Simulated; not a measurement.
## Relaxation: GeAs

Input:

```yaml
crystal:
  lattice:
    - [-1.84239803, 1.84239803, 2.89229215]
    - [1.84239803, -1.84239803, 2.89229215]
    - [1.84239803, 1.84239803, -2.89229215]
  atoms:
    - { symbol: As, position: [0.414, 0.414, 0.0] }
    - { symbol: Ge, position: [0.0, 0.0, 0.0] }
  symmetry: { tolerance: 0.0003 }
kpoints:
  mp_grid: { grid: [10, 10, 10], shift: [0, 0, 0] }
magnetization:
  spin_polarized: false
scf:
  occupations: { method: cold, width: 0.137 }
  lower_state_search: "off"
hamiltonian:
  pseudopotentials: { kind: paw }
  xc: r2scan
basis:
  ecutwfc: 500
  fft_grid_basis: typed
relax:
  max_steps: 80
  cell: { p_target: 20.0 }
output:
  forces: true
  stress: true
  eigenvalues: true
  bader: true
  populations: true
  elf: true
  write_potential: true
  volumetric_format: npy
  dos:
    e_range: [-12, 8]
    de: 0.05
    projected: { site_lists: { As: [As], Ge: [Ge] } }
  write_density: true
checkpoint:
  read: saved_state
```

Run with:

```bash
dft run input.yaml --threads 2 --pin off --max-ram 3584MiB --backend cpu --events-out ev --progress --plain --runs-dir out
```

Origin of the cell: a database entry, scaled a little.

The saved state is a converged single point of the same cell.

Steps («new basis» is an SCF on plane waves selected anew at the same cell):

| step | ΔH (meV/atom) | max force component (eV/Å) | P (GPa) | volume (Å³) | SCF iterations | step was |
| --- | --- | --- | --- | --- | --- | --- |
| 1 | 0.0 | 0.617 | 3.49 | 39.27 | 5 | accepted |
| 2 | -177.4 | 0.060 | 19.95 | 33.90 | 8 | accepted |
| 3 | -179.5 | 0.076 | 20.20 | 33.71 | 7 | accepted |
| 4 | -179.7 | 0.033 | 20.08 | 33.75 | 5 | accepted |
| 5 | -179.7 | 0.004 | 20.00 | 33.75 | 4 | accepted |
| 6 | -179.2 | 0.004 | 19.98 | 33.75 | 7 | new basis |

Step 1, with forces in eV/Å:

```xyz
2
Lattice="-1.842 1.842 2.892 1.842 -1.842 2.892 1.842 1.842 -2.892" Properties=species:S:1:pos:R:3:forces:R:3 pbc="T T T" step=1
As    0.000    0.000    2.395    0.000    0.000    0.617
Ge    0.000    0.000    0.000    0.000    0.000   -0.617
```

Step 2, with forces in eV/Å:

```xyz
2
Lattice="-1.755 1.755 2.753 1.755 -1.755 2.753 1.755 1.755 -2.753" Properties=species:S:1:pos:R:3:forces:R:3 pbc="T T T" step=2
As    0.000    0.000    2.333    0.000    0.000    0.060
Ge    0.000    0.000   -0.054    0.000    0.000   -0.060
```

Step 3, with forces in eV/Å:

```xyz
2
Lattice="-1.763 1.763 2.711 1.763 -1.763 2.711 1.763 1.763 -2.711" Properties=species:S:1:pos:R:3:forces:R:3 pbc="T T T" step=3
As    0.000    0.000    2.313    0.000    0.000    0.076
Ge    0.000    0.000   -0.068    0.000    0.000   -0.076
```

Step 4, with forces in eV/Å:

```xyz
2
Lattice="-1.761 1.761 2.720 1.761 -1.761 2.720 1.761 1.761 -2.720" Properties=species:S:1:pos:R:3:forces:R:3 pbc="T T T" step=4
As    0.000    0.000    2.319    0.000    0.000    0.033
Ge    0.000    0.000   -0.067    0.000    0.000   -0.033
```

Step 6, with forces in eV/Å:

```xyz
2
Lattice="-1.762 1.762 2.719 1.762 -1.762 2.719 1.762 1.762 -2.719" Properties=species:S:1:pos:R:3:forces:R:3 pbc="T T T" step=6
As    0.000    0.000    2.321    0.000    0.000   -0.004
Ge    0.000    0.000   -0.070    0.000    0.000    0.004
```

| Quantity | Value |
| --- | --- |
| Enthalpy lowered by | 179.2 meV/atom |
| Volume change | -14.07 % |
| Final pressure | 19.98 GPa |
| Relaxation steps listed | 6 |

Caveats: no moments, though an odd count or open d shells may carry them; the relaxation held the start's symmetry, so the end may be a saddle point.

The run took 54 s on 2 threads of Arm Neoverse V2, with other jobs on the host, peak memory 0.56 GiB, from a saved density.
